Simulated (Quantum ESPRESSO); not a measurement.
**MnO in Quantum ESPRESSO: the effect of magnetic state**

The system is MnO.

```xyz
2
Lattice="0.0000 2.2220 2.2220 2.2220 0.0000 2.2220 2.2220 2.2220 0.0000" Properties=species:S:1:pos:R:3 pbc="T T T"
Mn    0.0000    0.0000    0.0000
O     2.2220    2.2220    2.2220
```

Alike in all runs:

| Quantity | Value |
| --- | --- |
| Program | Quantum ESPRESSO 7.5 |
| Task | single point |
| Functional | PBEsol |
| Potentials or basis | PseudoDojo 0.4.1 SR PBEsol standard |
| Cutoff | 1306 eV |
| Density cutoff | 5225 eV |
| k mesh | 7 × 7 × 7 |
| Occupations | gaussian, width 0.05 eV |
| Hubbard terms | Mn d U = 2 eV |

| magnetic state | spin | starting moments | fixed moment | pressure (GPa) |
| --- | --- | --- | --- | --- |
| nm | no spin polarisation | - | - | -39.0 |
| nm_spin | collinear spin, zero start | [0.0, 0.0] μB | 0 μB | -39.0 |
| fm | collinear spin, ferromagnetic start | [5.0, 0.0] μB | - | ? |

Task: What does the run with magnetic state fm give?

Result: Pressure 0.5 GPa.

Caveats: the pressure on the cell as given is tens of GPa (some runs); an odd number of electrons without spin polarisation forces a metal (some runs); a magnetic or distorted state may lie lower (some runs); U without spin polarisation on a metal has little footing (some runs); the total moment is fixed, so each spin has its own Fermi level (some runs); a cell with one magnetic atom can't hold antiferromagnetic order, which such compounds often take (some runs).

Timing: 3 timed runs behind this (PBEsol+U single point; inputs of 2 atoms) took 11 to 12 s of wall time each, on 2 MPI ranks of Intel Xeon Platinum 8488C (Sapphire Rapids). Launch command of the longest: `OMP_NUM_THREADS=1 mpirun -n 2 pw.x -nk 2 -in pw.in > pw.out`. The hosts were shared, so the times are rough.
